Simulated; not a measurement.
**Varying the input for CoBr₂**

The reference input for the program (plane-wave DFT with PAW):

```yaml
crystal:
  lattice:
    - [3.7431884562, 0.0, 0.0]
    - [-1.8715942281, 3.2416962942, 0.0]
    - [0.0, 0.0, 6.41283478]
  atoms:
    - { symbol: Co, position: [0.0, 0.0, 0.0], spin: 3.0 }
    - { symbol: Br, position: [0.33333333, 0.66666667, 0.22196437] }
    - { symbol: Br, position: [0.66666667, 0.33333333, 0.77803563] }
basis:
  ecutwfc: 420
kpoints:
  mp_grid: { grid: [6, 6, 2] }
hamiltonian:
  xc: pbe
scf:
  occupations: { method: gaussian, width: 0.1 }
  lower_state_search: "off"
output:
  forces: true
  stress: true
  eigenvalues: true
  populations: true
magnetization:
  spin_polarized: true
```

Command:

```bash
dft run input.yaml --threads 1 --pin off --max-ram 1331MiB --backend cpu --events-out ev --progress --plain --runs-dir out
```

The run converges in 15 SCF iterations on 14 irreducible k-points: pressure 0.36 GPa, largest force 0.023 eV/Å, gap on the sampled k-points 0.38 eV, cell moment 3.00 μB.

These settings were drawn at random to show what each does; none of the numbers is a converged property of the crystal. Each trial's input is given as a difference from the reference's; energies are extrapolated to zero smearing where there is one, and pressure is positive in compression. Charged cells sit in a uniform background, and their pressures hang on that convention.

Trial 1:

```diff
 crystal:
   lattice:
-    - [3.7431884562, 0.0, 0.0]
-    - [-1.8715942281, 3.2416962942, 0.0]
-    - [0.0, 0.0, 6.41283478]
+    - [3.6033178679, -0.3564196425, 0.0295390101]
+    - [-2.1103273987, 3.4010627819, 0.0491988349]
+    - [0.0506062662, 0.1265443639, 6.3260889802]
   atoms:
-    - { symbol: Co, position: [0.0, 0.0, 0.0], spin: 3.0 }
-    - { symbol: Br, position: [0.33333333, 0.66666667, 0.22196437] }
-    - { symbol: Br, position: [0.66666667, 0.33333333, 0.77803563] }
+    - { symbol: Co, position: [0.0, 0.0, 0.0], spin: 2.72 }
+    - { symbol: Br, position: [0.3333333333, 0.6666666667, 0.22196437], spin: 0.2 }
+    - { symbol: Br, position: [0.6666666667, 0.3333333333, 0.77803563], spin: 0.2 }
 basis:
-  ecutwfc: 420
+  ecutwfc: 60
 kpoints:
-  mp_grid: { grid: [6, 6, 2] }
+  mp_grid: { grid: [4, 3, 1], shift: [0.5, 0.5, 0] }
 scf:
-  lower_state_search: "off"
+  lower_state_search: standard
+  max_iter: 89
```

It warns that the cutoff lies under the recommended one, 420 eV for these potentials. The SCF settles after 22 iterations, but the program refuses the result:

```text
Error: refused after 22 iterations: one_centre_occupation = 2.14e0 (threshold 2.00e0); read on the Co atom at site 0 (counted from 0), in its partial waves of l = 1. The loop had accepted its state. The figure is how many electrons the atom's PAW partial-wave expansion lays in one spin orbital inside its sphere …
```

Trial 2:

```diff
 crystal:
   atoms:
-    - { symbol: Co, position: [0.0, 0.0, 0.0], spin: 3.0 }
-    - { symbol: Br, position: [0.33333333, 0.66666667, 0.22196437] }
-    - { symbol: Br, position: [0.66666667, 0.33333333, 0.77803563] }
+    - { symbol: Co, position: [0.0, 0.0, 0.0], spin: 2.72 }
+    - { symbol: Br, position: [0.3333333333, 0.6666666667, 0.22196437], spin: 0.2 }
+    - { symbol: Br, position: [0.6666666667, 0.3333333333, 0.77803563], spin: 0.2 }
 basis:
-  ecutwfc: 420
+  ecutwfc: 60
 hamiltonian:
-  xc: pbe
+  xc: pw92
 scf:
+  max_iter: 78
+relax:
+  adjacent_minimum: "off"
+  f_tol: 0.006
+  max_steps: 10
+  cell: { p_target: 5 }
```

It warns that the cutoff lies under the recommended one, 420 eV for these potentials. The SCF settles after 16 iterations, but the program refuses the result:

```text
Error: refused after 16 iterations: one_centre_occupation = 2.12e0 (threshold 2.00e0); read on the Co atom at site 0 (counted from 0), in its partial waves of l = 1. The loop had accepted its state. The figure is how many electrons the atom's PAW partial-wave expansion lays in one spin orbital inside its sphere …
```

Trial 3:

```diff
 crystal:
   atoms:
-    - { symbol: Co, position: [0.0, 0.0, 0.0], spin: 3.0 }
-    - { symbol: Br, position: [0.33333333, 0.66666667, 0.22196437] }
-    - { symbol: Br, position: [0.66666667, 0.33333333, 0.77803563] }
+    - { symbol: Co, position: [0.0, 0.0, 0.0], spin: 2.72 }
+    - { symbol: Br, position: [0.3333333333, 0.6666666667, 0.22196437], spin: 0.2 }
+    - { symbol: Br, position: [0.6666666667, 0.3333333333, 0.77803563], spin: 0.2 }
-basis:
-  ecutwfc: 420
+basis: {}
 kpoints:
-  mp_grid: { grid: [6, 6, 2] }
+  mp_grid: { grid: [3, 3, 2] }
 hamiltonian:
+  pseudopotentials: { kind: nc }
```

The run converges in 21 SCF iterations on 6 irreducible k-points: at 1306 eV, the cutoff that these potentials take when none is typed, pressure 0.59 GPa, largest force 0.062 eV/Å, cell moment 3.00 μB.

Trial 4 (volume scaled):

```diff
 crystal:
   lattice:
-    - [3.7431884562, 0.0, 0.0]
-    - [-1.8715942281, 3.2416962942, 0.0]
-    - [0.0, 0.0, 6.41283478]
+    - [3.655035391, 0.0, 0.0]
+    - [-1.8275176955, 3.1653535003, 0.0]
+    - [0.0, 0.0, 6.2618108471]
   atoms:
-    - { symbol: Co, position: [0.0, 0.0, 0.0], spin: 3.0 }
-    - { symbol: Br, position: [0.33333333, 0.66666667, 0.22196437] }
-    - { symbol: Br, position: [0.66666667, 0.33333333, 0.77803563] }
+    - { symbol: Co, position: [0.0, 0.0, 0.0], spin: 2.72 }
+    - { symbol: Br, position: [0.3333333333, 0.6666666667, 0.22196437], spin: 0.2 }
+    - { symbol: Br, position: [0.6666666667, 0.3333333333, 0.77803563], spin: 0.2 }
 basis:
-  ecutwfc: 420
+  ecutwfc: "16 Ry"
+  precision: f64
 kpoints:
-  mp_grid: { grid: [6, 6, 2] }
+  mp_grid: { kspacing: 1.1 }
 hamiltonian:
-  xc: pbe
+  xc: r2scan
 scf:
-  occupations: { method: gaussian, width: 0.1 }
+  occupations: { method: cold, width: 0.32 }
+  convergence: { dr2_threshold: "1e-10 eV" }
```

The run converges in 42 SCF iterations on 2 irreducible k-points: pressure 6.08 GPa (unreliable at so low a cutoff), largest force 0.281 eV/Å (unreliable too), gap on the sampled k-points 1.09 eV, cell moment 3.00 μB, smearing narrowed by the program to 0.135 eV. It warns that the cutoff lies under the recommended one, 500 eV for these potentials; that the state wasn't tested for a lower one.

Trial 5:

```diff
 crystal:
   atoms:
-    - { symbol: Co, position: [0.0, 0.0, 0.0], spin: 3.0 }
-    - { symbol: Br, position: [0.33333333, 0.66666667, 0.22196437] }
-    - { symbol: Br, position: [0.66666667, 0.33333333, 0.77803563] }
+    - { symbol: Co, position: [0.0, 0.0, 0.0], spin: 2.72 }
+    - { symbol: Br, position: [0.3333333333, 0.6666666667, 0.22196437], spin: 0.2 }
+    - { symbol: Br, position: [0.6666666667, 0.3333333333, 0.77803563], spin: 0.2 }
+total_charge: 1
 kpoints:
-  mp_grid: { grid: [6, 6, 2] }
+  mp_grid: { grid: [3, 3, 1], shift: [0, 0, 0.5] }
 hamiltonian:
-  xc: pbe
+  xc: revpbe
 scf:
+  max_iter: 30
+  convergence: { dr2_threshold: "1e-4 eV" }
```

The run converges in 20 SCF iterations on 3 irreducible k-points: pressure -7.60 GPa (with the neutralising background of the charged cell), largest force 1.394 eV/Å, gap on the sampled k-points 0.89 eV, cell moment 0.00 μB. It warns that the SCF threshold is loose for the forces; that the starting moments were lost; that the SCF threshold is loose for the stress. Forces of revPBE on these PAW sets can be off by 10 %.

Time and hardware: 6 timed runs behind this (inputs of 3 atoms; 2 unconverged or failed) lasted 3.8 to 35 s of wall time each (median 12 s), on one thread (processor not recorded). For example: revPBE single point, 7.8 s; r2SCAN single point, 18 s; PBE single point (2 runs), 17 to 35 s each. Each time covers all that its run computed. The program was a development build.
